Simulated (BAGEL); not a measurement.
**B3LYP/6-31G(d) (density fitting with cc-pvqz-jkfit, spherical functions) run of C5H6 (cyclopentadiene)**

Aim: the energy change on altering one bond length of C5H6 (cyclopentadiene) at B3LYP/6-31G* (density fitting with cc-pvqz-jkfit, spherical functions), from 2 runs. 

The calculation is run with BAGEL 1.2.2.

1 further run of the same task is left out (set aside as unsound or not needed).

**The experiment to reproduce.**

From NIST CCCBDB, for the gas: dipole moment 0.42 D.

The runs below are set against these values where they give the same quantity.

## Step 1: The structure to begin with

C5H6 has 11 atoms, charge 0, and is taken as a singlet. As SMILES, `C1=CCC=C1`. The coordinates come from a PBE0-D4/def2-TZVP relaxation.

Bond lengths: C1–C2 1.342 Å, C2–C3 1.493 Å, C3–C4 1.493 Å, C1–C5 1.460 Å, C4–C5 1.342 Å, C1–H6 1.082 Å, C2–H7 1.081 Å, C3–H8 1.098 Å, C3–H9 1.098 Å, C4–H10 1.081 Å, C5–H11 1.082 Å. Some angles: C1–C2–C3 109.1°, C2–C1–C5 109.2°, C2–C3–C4 103.4°, C3–C4–C5 109.1°, C1–C5–C4 109.2°, C1–C2–H7 126.8°, C3–C2–H7 124.1°, C2–C1–H6 126.1°, C5–C1–H6 124.7°, C2–C3–H8 112.0°.

## Step 2: A single-point energy at B3LYP/6-31G(d) (density fitting with cc-pvqz-jkfit, spherical functions)

The input, input.json:

```json
{ "bagel": [

{
  "title": "molecule",
  "basis": "6-31gs.json",
  "df_basis": "cc-pvqz-jkfit",
  "angstrom": true,
  "geometry": [
    { "atom": "C", "xyz": [   -1.190900,    0.435600,   -0.253200 ] },
    { "atom": "C", "xyz": [   -0.728000,    0.015400,    0.934400 ] },
    { "atom": "C", "xyz": [    0.696000,   -0.404800,    0.781800 ] },
    { "atom": "C", "xyz": [    0.975900,   -0.162000,   -0.664000 ] },
    { "atom": "C", "xyz": [   -0.129400,    0.325400,   -1.248800 ] },
    { "atom": "H", "xyz": [   -2.189500,    0.800700,   -0.455900 ] },
    { "atom": "H", "xyz": [   -1.275300,   -0.023600,    1.866100 ] },
    { "atom": "H", "xyz": [    0.845500,   -1.456900,    1.058000 ] },
    { "atom": "H", "xyz": [    1.366100,    0.173100,    1.432000 ] },
    { "atom": "H", "xyz": [    1.927600,   -0.357200,   -1.138600 ] },
    { "atom": "H", "xyz": [   -0.232600,    0.597500,   -2.291400 ] }
  ]
},
{
  "title": "ks",
  "xc_func": "b3lyp"
},
{
  "title": "print",
  "file": "orbitals.molden",
  "orbitals": true
}

]}
```

The basis set 6-31G* is read from a file made from the Basis Set Exchange's data (not shown).

Started as:

```sh
$ BAGEL_NUM_THREADS=1 BAGEL input.json > input.out
```

What it wrote:

```text
* using 1 threads per process

  ===============================================================
  ===============================================================

  *** Geometry ***

  { "atom" : "C", "xyz" : [     -2.250475,      0.823165,     -0.478479 ] },
  { "atom" : "C", "xyz" : [     -1.375721,      0.029102,      1.765760 ] },
  { "atom" : "C", "xyz" : [      1.315249,     -0.764961,      1.477388 ] },
  { "atom" : "C", "xyz" : [      1.844184,     -0.306136,     -1.254778 ] },
  { "atom" : "C", "xyz" : [     -0.244531,      0.614917,     -2.359890 ] },
  { "atom" : "H", "xyz" : [     -4.137555,      1.513104,     -0.861526 ] },
  { "atom" : "H", "xyz" : [     -2.409968,     -0.044598,      3.526418 ] },
  { "atom" : "H", "xyz" : [      1.597763,     -2.753142,      1.999330 ] },
  { "atom" : "H", "xyz" : [      2.581555,      0.327112,      2.706088 ] },
  { "atom" : "H", "xyz" : [      3.642636,     -0.675010,     -2.151642 ] },
  { "atom" : "H", "xyz" : [     -0.439550,      1.129111,     -4.330118 ] },

  Number of auxiliary basis functions:      836

  Since a DF basis is specified, we compute 2- and 3-index integrals:
    o Being stored without compression. Storage requirement is 0.045 GB

  Number of basis functions:       82
  Number of electrons      :       36

    * METHOD: MOLECULE                             0.80

  *** Kohn-Sham DFT ***

    * Removing 22807 points whose weight is below 1.00e-10
    * Grid points: 141159

  === Nuclear Repulsion ===
   157.4139123240

       - DIIS with orbital gradients will be used.

  === KS iteration (b3lyp / 6-31gs.json) ===
      0       -160.43392626          0.17940006           0.68
      1       -164.60470075          0.11616710           0.69
      2       -167.41832902          0.19084973           0.51
      3       -187.22443653          0.12103979           0.51
      4       -188.66855223          0.10656448           0.50
      5       -191.68413214          0.07553971           0.51
      6       -192.26730814          0.06560472           0.57
      7       -193.27353110          0.04208793           0.63
      8       -194.08747540          0.00437466           0.65
      9       -194.09632116          0.00082399           0.64
     10       -194.09661672          0.00043031           0.63
     11       -194.09669620          0.00015069           0.68
     12       -194.09670621          0.00003158           0.66
     13       -194.09670654          0.00001520           0.58
     14       -194.09670663          0.00000608           0.58
     15       -194.09670665          0.00000120           0.49
     16       -194.09670665          0.00000036           0.52
     17       -194.09670665          0.00000032           0.56
     18       -194.09670665          0.00000007           0.52
     19       -194.09670665          0.00000006           0.49
     20       -194.09670665          0.00000001           0.57
    * SCF iteration converged.

    * Permanent dipole moment:
           (   -0.110032,     0.063980,    -0.124479) a.u.

    * METHOD: KS                                  13.24

    * METHOD: PRINT                                0.01

  ===============================================================
```

Wall time 15 s (1 thread of Intel Xeon 6975P-C (Granite Rapids), shared host); peak memory 0.54 GiB.

## Step 3: The distorted shape

The input, dft.json:

```json
{ "bagel" : [

{
  "title" : "molecule",
  "basis" : "6-31gs.json",
  "df_basis" : "cc-pvqz-jkfit",
  "angstrom" : "true",
  "geometry" : [
    { "atom" : "C", "xyz" : [   -1.175422,    0.394790,   -0.096830 ] },
    { "atom" : "C", "xyz" : [   -0.712522,   -0.025410,    1.090770 ] },
    { "atom" : "C", "xyz" : [    0.711478,   -0.445610,    0.938170 ] },
    { "atom" : "C", "xyz" : [    0.991378,   -0.202810,   -0.507630 ] },
    { "atom" : "C", "xyz" : [   -0.113922,    0.284590,   -1.092430 ] },
    { "atom" : "H", "xyz" : [   -2.174022,    0.759890,   -0.299530 ] },
    { "atom" : "H", "xyz" : [   -1.259822,   -0.064410,    2.022470 ] },
    { "atom" : "H", "xyz" : [    0.860978,   -1.497710,    1.214370 ] },
    { "atom" : "H", "xyz" : [    1.381578,    0.132290,    1.588370 ] },
    { "atom" : "H", "xyz" : [    1.943078,   -0.398010,   -0.982230 ] },
    { "atom" : "H", "xyz" : [   -0.232600,    0.597500,   -2.291400 ] }
  ]
},
{
  "title" : "ks",
  "xc_func" : "b3lyp"
},
{
  "title" : "print",
  "file" : "orbitals.molden",
  "orbitals" : "true"
}

]}
```

The basis set 6-31G* is read from a file made from the Basis Set Exchange's data (not shown).

Started as:

```sh
$ BAGEL_NUM_THREADS=1 BAGEL dft.json > dft.out
```

What it wrote:

```text
* using 1 threads per process

  ===============================================================
  ===============================================================

  *** Geometry ***

  { "atom" : "C", "xyz" : [     -2.221226,      0.746045,     -0.182982 ] },
  { "atom" : "C", "xyz" : [     -1.346471,     -0.048018,      2.061257 ] },
  { "atom" : "C", "xyz" : [      1.344499,     -0.842081,      1.772884 ] },
  { "atom" : "C", "xyz" : [      1.873433,     -0.383255,     -0.959282 ] },
  { "atom" : "C", "xyz" : [     -0.215281,      0.537797,     -2.064394 ] },
  { "atom" : "H", "xyz" : [     -4.108306,      1.435984,     -0.566030 ] },
  { "atom" : "H", "xyz" : [     -2.380719,     -0.121717,      3.821914 ] },
  { "atom" : "H", "xyz" : [      1.627013,     -2.830262,      2.294827 ] },
  { "atom" : "H", "xyz" : [      2.610804,      0.249992,      3.001584 ] },
  { "atom" : "H", "xyz" : [      3.671885,     -0.752130,     -1.856146 ] },
  { "atom" : "H", "xyz" : [     -0.439550,      1.129111,     -4.330118 ] },

  Number of auxiliary basis functions:      836

  Since a DF basis is specified, we compute 2- and 3-index integrals:
    o Being stored without compression. Storage requirement is 0.045 GB

  Number of basis functions:       82
  Number of electrons      :       36

    * METHOD: MOLECULE                             0.71

  *** Kohn-Sham DFT ***

    * Removing 22622 points whose weight is below 1.00e-10
    * Grid points: 141344

  === Nuclear Repulsion ===
   156.7457528925

       - DIIS with orbital gradients will be used.

  === KS iteration (b3lyp / 6-31gs.json) ===
      0       -160.42320854          0.17914738           0.89
      1       -164.59202115          0.11572891           0.53
      2       -167.54674585          0.18958749           0.66
      3       -187.29265149          0.11866055           0.64
      4       -188.60786943          0.10647926           0.62
      5       -191.63536704          0.07582879           0.63
      6       -192.18356029          0.06677699           0.52
      7       -193.14208290          0.04469102           0.55
      8       -194.07389159          0.00472555           0.47
      9       -194.08278276          0.00181525           0.54
     10       -194.08410938          0.00074056           0.57
     11       -194.08435602          0.00018993           0.59
     12       -194.08437122          0.00007728           0.59
     13       -194.08437409          0.00000743           0.48
     14       -194.08437410          0.00000599           0.48
     15       -194.08437412          0.00000157           0.55
     16       -194.08437412          0.00000099           0.50
     17       -194.08437412          0.00000023           0.57
     18       -194.08437412          0.00000009           0.45
     19       -194.08437412          0.00000005           0.47
     20       -194.08437412          0.00000001           0.47
     21       -194.08437412          0.00000000           0.61
    * SCF iteration converged.

    * Permanent dipole moment:
           (   -0.112746,     0.076354,    -0.174555) a.u.

    * METHOD: KS                                  13.28

    * METHOD: PRINT                                0.02

  ===============================================================
```

It took 15 s on 1 thread of Intel Xeon 6975P-C (Granite Rapids), shared host; peak memory 0.54 GiB.

## Step 4: Summary of results

Level: B3LYP/6-31G* (density fitting with cc-pvqz-jkfit, spherical functions).

```
                                                          quantity          value
                                         first shape: total energy  -194.09671 Eh
                                        first shape: dipole moment         0.45 D
                                          first shape: HOMO energy       -5.76 eV
                                          first shape: LUMO energy       -0.23 eV
                                        first shape: HOMO–LUMO gap        5.53 eV
                                     distorted shape: total energy  -194.08437 Eh
                                    distorted shape: dipole moment         0.56 D
                                      distorted shape: HOMO energy       -5.79 eV
                                      distorted shape: LUMO energy       -0.25 eV
                                    distorted shape: HOMO–LUMO gap        5.54 eV
energy change with the C5–H11 bond stretched from 1.082 to 1.245 Å       0.336 eV
```

In words: With the C5–H11 bond stretched from 1.082 to 1.245 Å the energy rises by 0.34 eV (7.7 kcal/mol). The first shape isn't relaxed at this level, so the change isn't measured from a minimum. Experiment gives 0.42 D for the dipole moment (NIST CCCBDB), so the computed value is 0.03 D (8 %) too high.
